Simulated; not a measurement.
**YN: convergence with xc grid**

Input of the first run (xc grid 1); the others differ in this setting and in those tied to it:

File input.yaml:

```yaml
crystal:
  lattice:
    - [0.0, 2.647993, 2.647993]
    - [2.647993, 0.0, 2.647993]
    - [2.647993, 2.647993, 0.0]
  atoms:
    - { symbol: "Y", position: [0.0, 0.0, 0.0] }
    - { symbol: "N", position: [0.25, 0.25, 0.25] }
hamiltonian:
  xc: pbe
  pseudopotentials: { kind: paw }
kpoints:
  mp_grid: { grid: [7, 7, 7] }
scf:
  occupations: { method: methfessel_paxton, width: 0.05 }
output:
  forces: true
  stress: true
  eigenvalues: true
basis:
  xc_grid: 1
```

Potentials or basis: built-in PAW.

The run is started by

```sh
$ dft run input.yaml --threads 2 --pin off --max-ram 5632MiB --backend cpu --events-out ev --progress --plain --runs-dir out
```

The cell comes from a database or a generator and needn't be the stable form of this composition.

Hardware: 2 threads of Arm Neoverse V1, with other jobs on the host.

```tsv
xc grid	energy less the tightest run, at zero smearing (meV/atom)	SCF cycles	CPU time (s)	peak memory (GiB)
1	0.00	5	1.3	0.27
2	0.00	5	1.7	0.27
3	0.00	5	1.5	0.29
4	0.00	5	1.6	0.32
5	0.00	5	2	0.36
```

Against the tightest run, the energy stays within 1 meV/atom from 1 on. The tightest run that finished is the yardstick and may itself not be fully converged.

Caveat, for the tightest run too: odd divisions of the mesh miss points on the zone boundary, where band edges often lie, so the gap on the mesh can be too wide.
